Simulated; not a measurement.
# Field gradients at the nuclei in Cr3B7ClO13

The cell is a COD entry, its atoms then relaxed with PBE in this cell.

Space group F-43c (No. 219); a = 12.1320 Å.

```
site  Wyckoff  site symmetry       x       y       z
  Cr      24c           -4..  0.2500  0.0000  0.2500
  B7      32e            .3.  0.0802  0.9198  0.0802
 B15      24d           -4..  0.2500  0.5000  0.5000
  Cl       8b            23.  0.2500  0.7500  0.2500
 O23      96h              1  0.1799  0.4028  0.5186
 O47       8a            23.  0.0000  0.0000  0.0000
```

One atom of each set is listed; the run and its k-mesh use a cell of 48 atoms with edges of 8.58, 8.58, 8.58 Å.

Level of theory: DFT, PBE, plane waves and PAW, scalar-relativistic, collinear spin, 420 eV cutoff, Γ-centred 3×3×3 k-points, Fermi–Dirac smearing 0.02 eV. Start moments as typed (μB): 4 on each Cr, none on the rest.

V_zz is the principal component of the electric field gradient with the largest magnitude, η = (V_xx − V_yy)/V_zz and C_Q = eQV_zz/h.

⁵³Cr: I = 3/2, Q = -150.0 mb; ¹⁰B: I = 3, Q = 84.59 mb; 37Cl: I = 3/2, Q = -63.93 mb; O-17: I = 5/2, Q = -25.58 mb. Nuclear quadrupole moments: year-2017 set (Pyykkö).

```json
{"site": "Cr", "atoms": "6", "first shell": "4 O at 2.05 Å; also 2 Cl at 3.03 Å, 4 O at 3.16 Å", "V_xx, V_yy, V_zz (10²¹ V/m²)": "1.53, 1.53, -3.05", "η": "0.00", "C_Q (MHz)": "11.1"}
{"site": "B7", "atoms": "8", "first shell": "4 O at 1.44–1.69 Å", "V_xx, V_yy, V_zz (10²¹ V/m²)": "-0.63, -0.63, 1.26", "η": "0.00", "C_Q (MHz)": "2.59"}
{"site": "B15", "atoms": "6", "first shell": "4 O at 1.47 Å", "V_xx, V_yy, V_zz (10²¹ V/m²)": "0.051, 0.051, -0.10", "η": "0.00", "C_Q (MHz)": "-0.208"}
{"site": "Cl", "atoms": "2", "first shell": "6 Cr at 3.03 Å, 4 B at 3.57 Å", "V_xx, V_yy, V_zz (10²¹ V/m²)": "0.00, 0.00, 0.00", "η": "–", "C_Q (MHz)": "0"}
{"site": "O23", "atoms": "24", "first shell": "2 B at 1.44–1.47 Å, 1 Cr at 2.05 Å; also 1 Cr at 3.16 Å", "V_xx, V_yy, V_zz (10²¹ V/m²)": "2.26, 7.84, -10.11", "η": "0.55", "C_Q (MHz)": "6.25"}
{"site": "O47", "atoms": "2", "first shell": "4 B at 1.69 Å", "V_xx, V_yy, V_zz (10²¹ V/m²)": "0.00, 0.00, 0.00", "η": "–", "C_Q (MHz)": "0"}
```

An axis of threefold or higher order runs through Cr, B7 and B15, so V_zz lies along it and η is zero. Cl and O47 sit on a cubic site, where every gradient vanishes. At O23 V_zz stands upright on the plane through its three neighbours (within 3°).

Runs of this kind can end above the lowest electronic state. With a gap of 0.8 eV on this mesh, small gradients can still move by 0.1 × 10²¹ V/m² or more as the k-mesh gets denser. All moments are parallel here, as the start or the cell imposes; many such compounds order antiparallel, where fields and spin densities carried over to other atoms largely cancel. The magnetic order is the one that the run reached from its start moments, not necessarily the measured one; the program found signs of a lower order.

Time and hardware: a run of the calculation behind this (48 atoms in its input) took 46 s of wall time on 4 threads of Intel Xeon 6975P-C (Granite Rapids). Command: `dft run input.yaml --threads 4 --pin off --max-ram 8192MiB --backend cpu --events-out ev --progress --plain --runs-dir out`. The host was shared, so the time is rough. The program was a development build.
